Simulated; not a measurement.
# AlGaP2 under changes of volume

One of the cells (20.379 Å³/atom); the others are scaled copies at fixed shape and fractional positions:

```
Ga P Al
1.0
     3.86549    0.00000    0.00000
     0.00000    3.86549    0.00000
     0.00000    0.00000    5.45561
Ga P Al
1 2 1
Direct
  0.00000 0.00000 0.00000
  0.50000 0.00000 0.74961
  0.00000 0.50000 0.25039
  0.50000 0.50000 0.50000
```

The cell comes from a database or a generator and needn't be the stable form of this composition.

* Program: an electronic-structure code
* Functional: PBEsol
* Potentials or basis: all-electron LAPW, scalar-relativistic
* Cutoff: 252 eV (chosen from the basis error)
* Basis error allowed: 0.002 eV/atom
* k mesh: 7 × 7 × 5
* Occupations: fermi-dirac, width 0.05 eV
* Spin: no spin polarisation

```tsv
volume (Å³/atom)	energy over the lowest point (meV/atom)	pressure (GPa)	gap on the mesh (eV)	largest force (eV/Å)
19.157	18.68	5.6	1.39	0.073
19.564	7.33	3.4	1.43	0.065
19.972	?	?	?	?
20.379	0.00	-0.4	1.50	0.049
20.787	3.00	-2.0	1.54	0.040
21.195	9.86	-3.4	1.57	0.032
21.602	20.18	-4.7	1.59	0.023
```

Task: What does the run at 19.972 Å³/atom give?

Result: Energy over the lowest point 1.28 meV/atom; pressure 1.4 GPa; gap on the mesh 1.47 eV; largest force 0.057 eV/Å.

Worked out: A Birch-Murnaghan fit of order 3 (a polynomial in V^(-2/3)) to the other rows has its minimum at 20.29 Å³/atom with B0 = V·E''(V) = 86 GPa and B' = 4.3 at fixed shape and positions, which overstates the stiffness. It gives 1.28 meV/atom at 19.972 Å³/atom, against the run's 1.28, and -dE/dV = 1.4 GPa, against 1.4. A straight line through the other rows of the gap, of slope 1.71 eV per unit of ln V, gives 1.46 eV, against the run's 1.47.

Energies are extrapolated to zero smearing.

Caveats: an odd mesh through Γ misses points on the zone boundary, where band edges often lie. Spin-orbit coupling on Ga is left out.

Timing: 7 timed runs behind this (PBEsol single point; inputs of 4 atoms) took 20 to 22 s of wall time each (median 22 s), on 2 threads of Arm Neoverse V1. Launch command: `dft run input.yaml --threads 2 --pin off --max-ram 6144MiB --backend cpu --events-out ev --progress --plain --runs-dir out`. The hosts were shared, and the program was a development build.
